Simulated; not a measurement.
# TaRu: a hydrostatic pressure series

The task here is to estimate one member of a computed series from the others.

Method: DFT r2SCAN, scalar-relativistic, plane waves, PAW.

## The starting structure

It takes space group P4/mmm (No. 123, tetragonal). The conventional cell has a = 3.043 Å, b = 3.043 Å, c = 3.394 Å, α = 90.00°, β = 90.00°, γ = 90.00°. Ta (site symmetry 4/mmm) has 8 Ru at 2.74 Å and 4 Ta at 3.04 Å in its first shell of neighbours. Ru (site symmetry 4/mmm) is surrounded by 8 Ta at 2.74 Å and 4 Ru at 3.04 Å.

Structure file:

```
CELL_PARAMETERS angstrom
3.04340 0.00000 0.00000
0.00000 3.04340 0.00000
0.00000 0.00000 3.39360
ATOMIC_POSITIONS crystal
Ta 0.50000 0.50000 0.50000
Ru 0.00000 0.00000 0.00000
```

This cell was relaxed beforehand with the same method: volume 15.72 Å³/atom, gap on the mesh none (metal).

Set-up of the first run:

Contents of input.yaml:

```yaml
crystal:
  lattice:
    - [3.0629637054, 0.0, 0.0]
    - [0.0, 3.0629637054, 0.0]
    - [0.0, 0.0, 3.4154227801]
  atoms:
    - { symbol: Ta, position: [0.5, 0.5, 0.5] }
    - { symbol: Ru, position: [0.0, 0.0, 0.0] }
basis:
  ecutwfc: 500
kpoints:
  mp_grid: { grid: [14, 14, 12] }
hamiltonian:
  xc: r2scan
scf:
  occupations: { method: gaussian, width: 0.1 }
output:
  forces: true
  stress: true
  eigenvalues: true
relax:
  adjacent_minimum: "off"
  f_tol: 0.008
  max_steps: 50
  cell: { stress_tol: 0.08, p_target: -2.0 }
```

Command:

```bash
$ dft run input.yaml --threads 1 --pin off --max-ram 2560MiB --backend cpu --events-out ev --progress --plain --runs-dir out
```

Steps of the session up to this table: Relaxing at -2 GPa; 2 GPa; Relaxing at 5 GPa; 10 GPa; 20 GPa; 40 GPa.

One of the session's tables, all rows but one given; the rest of the session is left out.

Lengths are those of the vectors of the cell that was run:

```
P (GPa)  V (Å³/atom)  a (Å)  b (Å)  c (Å)  ΔH (eV/atom)
     -2        15.84  3.051  3.051  3.402        -0.197
      0        15.72  3.043  3.043  3.394         0.000
      2        15.60  3.037  3.037  3.384         0.195
      5            ?      ?      ?      ?             ?
     10        15.18  3.009  3.009  3.354         0.964
     20        14.73  2.979  2.979  3.320         1.897
     40        14.00  2.929  2.929  3.264         3.688
```

**Question.** Estimate the row for P (GPa) = 5.

Worked estimate for «V (Å³/atom)». A straight line through the neighbours (2, 15.60) and (10, 15.18) gives 15.60 + (15.18 − 15.60) × (5 − 2) / (10 − 2) = 15.44; a parabola fitted to 4 rows on both sides gives 15.44.

The run gave: V (Å³/atom): 15.44; a (Å): 3.026; b (Å): 3.026; c (Å): 3.373; ΔH (eV/atom): 0.486. In «V (Å³/atom)» the line misses by 0.00 and the parabola by 0.00.

ΔH is E + PV over the energy at zero pressure; a, b and c are the vectors of the computed cell. 

Limits of these values: Other structures may take over in this range; these runs cannot find them.

Timing: 7 timed runs behind this (inputs of 2 atoms) took 2.1 to 3.7 min of wall time each (median 2.5 min), on one thread of Arm Neoverse N1 or Intel Xeon at 2.5 GHz (Skylake/Cascade Lake). Of these: r2SCAN cell relaxation, 2.9 min. The hosts were shared with other jobs. The program was a development build.
